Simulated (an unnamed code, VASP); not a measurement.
# AlCu in VASP and in the unnamed code

```
Cu Al
1.0
     2.99751    0.00000    0.00000
     0.00000    2.99751    0.00000
     0.00000    0.00000    2.99751
Cu Al
1 1
Direct
  0.50000 0.50000 0.50000
  0.00000 0.00000 0.00000
```

The cell comes from a database or a generator and needn't be the stable form of this composition.

Alike in both runs: task single point; functional PBEsol; k mesh 9 × 9 × 9; occupations fermi-dirac, width 0.05 eV; no spin polarisation.

|  | VASP | unnamed code |
| --- | --- | --- |
| version | VASP 6.6.1 | unnamed code |
| potentials or method | VASP PAW PBE potentials, release 64 (Cu, Al) | unnamed-code PAW |
| plane-wave cutoff (eV) | 520 | 420 |
| valence electrons in the cell | 14 | 22 |

|  | VASP | unnamed code | unnamed code less VASP |
| --- | --- | --- | --- |
| gap on the k mesh at the Fermi level (eV) | none | none | - |
| pressure (GPa) | -3.8 | -4.7 | -0.85 |

A gap of «none» marks a metal or a gap that the smearing closes. The two sets of potentials don't hold the same shells in valence.

Caveats: the PAW data sets were made with another functional, which shifts forces and pressure a little (VASP); the PAW data sets come from PBE, with cores solved anew for the run's functional, which leaves a small shift of forces and pressure (unnamed code).

Run times:

|  | VASP | unnamed code |
| --- | --- | --- |
| wall time | not given | 1.1 s |
| run on | 1 core | 1 thread |
| processor | Intel Xeon Platinum 8488C (Sapphire Rapids) | Intel Xeon at 2.3 GHz |
| launch command | `mpirun -np 1 vasp_std > vasp.out` | `dft run input.yaml --threads 1 --pin off --max-ram 3584MiB --backend cpu --events-out ev --progress --plain --runs-dir out` |

Each run was timed once on a host shared with other jobs, which can slow it. A run may also have computed things that aren't shown. The unnamed code was a development build. These times show the scale of the cost.
